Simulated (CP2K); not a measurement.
# TaF3 under changes of volume

One of the cells (14.843 Å³/atom); the others are scaled copies at fixed shape and fractional positions:

```
Ta F
1.0
     3.90120    0.00000    0.00000
     0.00000    3.90120    0.00000
     0.00000    0.00000    3.90120
Ta F
1 3
Direct
  0.00000 0.00000 0.00000
  0.00000 0.00000 0.50000
  0.00000 0.50000 0.00000
  0.50000 0.00000 0.00000
```

- Program: CP2K 2026.2
- Functional: LDA
- Potentials or basis: GTH_POTENTIALS Ta GTH-PADE-q13, F GTH-PADE-q7; TZVP-MOLOPT-PBE-GTH basis
- Density cutoff: 10204 eV
- k mesh: 7 × 7 × 7
- Occupations: fermi-dirac, width 0.0259 eV
- Spin: no spin polarisation

```tsv
volume (Å³/atom)	energy over the lowest point (meV/atom)	pressure (GPa)
13.953	0.00	-23.8
14.250	45.71	-25.5
14.547	94.00	-26.5
14.843	?	?
15.140	194.49	-27.1
15.437	244.59	-26.9
15.734	294.07	-26.5
```

What does the run at 14.843 Å³/atom give?

Energy over the lowest point 144.17 meV/atom; pressure -27.0 GPa.

Worked out: A Birch-Murnaghan fit of order 3 (a polynomial in V^(-2/3)) to the other rows has no minimum within the range. It gives 143.86 meV/atom at 14.843 Å³/atom, against the run's 144.17, and -dE/dV = -27.2 GPa, against -27.0.

Energies are extrapolated to zero smearing.

Caveats: the basis of atomic orbitals isn't converged, which shifts pressures, moduli and gaps.

Run times: 7 timed runs behind this (LDA single point; inputs of 4 atoms) took 23 to 33 s of wall time each (median 25 s), on 2 MPI ranks of AMD EPYC 7R43 (Zen 3). Launch command: `OMP_NUM_THREADS=1 mpirun -n 2 cp2k.psmp -i taf3_eos.inp -o taf3_eos.out`. The hosts were shared, so the times are rough.
